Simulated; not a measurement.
Notes on MgTePb₂O₆

```yaml
crystal:
  lattice:
    - [0.00000, 4.01048, 4.01048]
    - [4.01048, 0.00000, 4.01048]
    - [4.01048, 4.01048, 0.00000]
  atoms:
    - { symbol: O, position: [0.73920, 0.26080, 0.26080] }
    - { symbol: O, position: [0.26080, 0.73920, 0.26080] }
    - { symbol: O, position: [0.26080, 0.73920, 0.73920] }
    - { symbol: O, position: [0.73920, 0.26080, 0.73920] }
    - { symbol: O, position: [0.26080, 0.26080, 0.73920] }
    - { symbol: O, position: [0.73920, 0.73920, 0.26080] }
    - { symbol: Pb, position: [0.25000, 0.25000, 0.25000] }
    - { symbol: Pb, position: [0.75000, 0.75000, 0.75000] }
    - { symbol: Te, position: [0.50000, 0.50000, 0.50000] }
    - { symbol: Mg, position: [0.00000, 0.00000, 0.00000] }
```

Level: r2SCAN, no spin polarisation; 500 eV; 6×6×6 Γ-centred mesh; fermi-dirac occupations (width 0.1 eV); the program, fixed geometry.

What is the band gap?

The gap is 3.42 eV, indirect (the least direct gap found is 3.46 eV).

Which element gives electrons and which takes them?

Bader charges in e: Mg +1.78, Te +3.48, Pb +1.44, O -1.36. In the mean Te gives up most and O takes most.

What is the character of the valence top and the conduction bottom?

Within 0.7 eV of the edges, the states project mainly on O p (90 %) below the gap and on Pb p (35 %), O p (24 %) and Te s (19 %) above it.

What is the formation energy?

-1.61 eV an atom against the elements' usual phases (free molecules for gases, crystals otherwise, with no correction for O₂ or N₂), so it is bound against them; other compounds may still compete. Relaxing would lower it.

Describe some of the short contacts.

O–Te at 1.92 Å: least valence density 0.97 e/Å³ and ELF 0.39 there. O–Mg at 2.09 Å: least valence density 0.23 e/Å³ and ELF 0.04 there, a closed-shell (ionic or weak) contact. Pb–O at 2.84 Å: least valence density 0.16 e/Å³ and ELF 0.09 there, a closed-shell (ionic or weak) contact. Both are smooth PAW fields, read partly inside the augmentation spheres.

Origin: a database entry at a rescaled volume. Caveats: no spin-orbit coupling, which can shift this gap by tenths of an eV.

Cost: the run behind this (10 atoms in its input) took 61 s of wall time on one thread (processor not recorded). The program was a development build.
